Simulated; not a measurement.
# Mo: work and stress of cleavage

The calculation used DFT PBEsol, scalar-relativistic, plane waves, PAW. Settings: plane waves to 420 eV, k-mesh 23×23×7 (Γ-centred), Gaussian smearing 0.15 eV. No spin polarisation. Energies are free energies at this smearing, counted from the undisturbed cell; pressure is positive in compression.

The undisturbed cell (relaxed at this level; with this scan's settings it stands at 0.1 GPa):

```yaml
crystal:
  lattice:
    - [-1.56465, 1.56465, -1.56465]
    - [-1.56465, -1.56465, 1.56465]
    - [0.00000, 6.25861, 6.25861]
  atoms:
    - { symbol: Mo, position: [0.00000, 0.00000, 0.87500] }
    - { symbol: Mo, position: [0.50000, 0.50000, 0.12500] }
    - { symbol: Mo, position: [0.00000, 0.00000, 0.37500] }
    - { symbol: Mo, position: [0.50000, 0.50000, 0.62500] }
```

The cut lies on the cell's a–b face, a (0 1 1) plane (indices in the standard cell, whose axes needn't be the Cartesian ones shown) of area 6.92 Å², between layers 2.21 Å apart. Vector c is lengthened by d along the normal with the atoms' Cartesian places fixed: one unrelaxed cut a cell. The traction is positive where the two halves pull on each other.

```csv
d (Å),energy (J/m²),traction (GPa)
0.00,0.00,0.1
0.50,1.30,39.1
1.00,3.22,34.6
2.00,5.50,12.7
3.00,6.21,3.3
6.00,6.41,0.0
```

Q: What are the work of separation and the cleavage stress, and do they fit the universal binding curve?

A: The energy levels off near W ≈ 6.41 J/m² (the traction is down to 0.0 GPa), the energy of the two unrelaxed faces, 3.20 J/m² each on average. The largest sampled traction is 39.1 GPa at d = 0.50 Å, and a parabola through it and its two neighbours peaks at σ_max ≈ 42.5 GPa, d ≈ 0.70 Å. The curve E = W[1 − (1 + d/ℓ)exp(−d/ℓ)] peaks in traction at d = ℓ with σ_max = W/(eℓ); with 1 J/m² per Å = 10 GPa this W and σ_max give ℓ = 0.55 Å. A parabola through that curve at the same three d peaks at 0.67 Å, against 0.70 Å here, a fair fit. Real crystals break at far lower stress, because cracks concentrate it, and on the plane of lowest W, which needn't be this one.

The cut is rigid; relaxing the faces lowers these energies and usually the stresses.

In a metal these slopes depend on the k mesh and the smearing.

Cost: 6 runs of about 21 core-minutes in all, on AMD EPYC (Zen 3) (shared hosts).